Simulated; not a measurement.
# GaN: strain energy, fitted

GaN, P6_3mc, a = 3.218 Å, c = 5.243 Å. The program: PBE, PAW, 420 eV, Γ-centred 12×12×6 mesh on 4 atoms, Gaussian smearing 0.02 eV; no spin polarisation. Series: shear of c along a, cell held, atoms relaxed; x is the strain in per cent (engineering shear). y is the free energy over the unstrained cell, V0 = 11.758 Å³/atom. Symmetry makes y even in x.

| x (%) | y (meV/atom) |
| --- | --- |
| 0.0 | 0.00 |
| 2.0 | 1.32 |
| 4.0 | 5.25 |
| 6.0 | 11.74 |
| 8.0 | 20.77 |
| 12.0 | ? |

Fit y = c2 x² + c4 x⁴ to the other rows, turn c2 into a modulus, and predict the missing energy.

Least squares on the rows shown. y = 0.32866 x² − 6.5045×10⁻⁵ x⁴. In eV per unit strain² c2 is 3.287; this is the shear stiffness (E = ½ C V0 γ²): 2 × 3.287 × 160.2 / (11.758) = 90 GPa. At x = 12.0 the fit asked for gives 45.98 meV/atom. The run gave 46.14 meV/atom, so the fit is 0.16 meV/atom too low, 0.35 % of the span of the series, against an rms of 0.006 meV/atom on the fitted rows. The row lies outside the fitted range. With a term in x⁶ added, a fit to the same known rows predicts 47.28 meV/atom, which misses by about as much or more on the other side: the known rows don't fix the higher terms.

Run times: 12 of the runs behind this (inputs of 4 atoms) needed 3 to 34 s of wall time each (median 13 s), on one thread of Intel Xeon 6975P-C (Granite Rapids). Among them: PBE single point, 3 s; PBE relaxation (5 runs), 32 to 34 s each. This isn't a like-for-like benchmark. The hosts were shared, and the program was a development build.
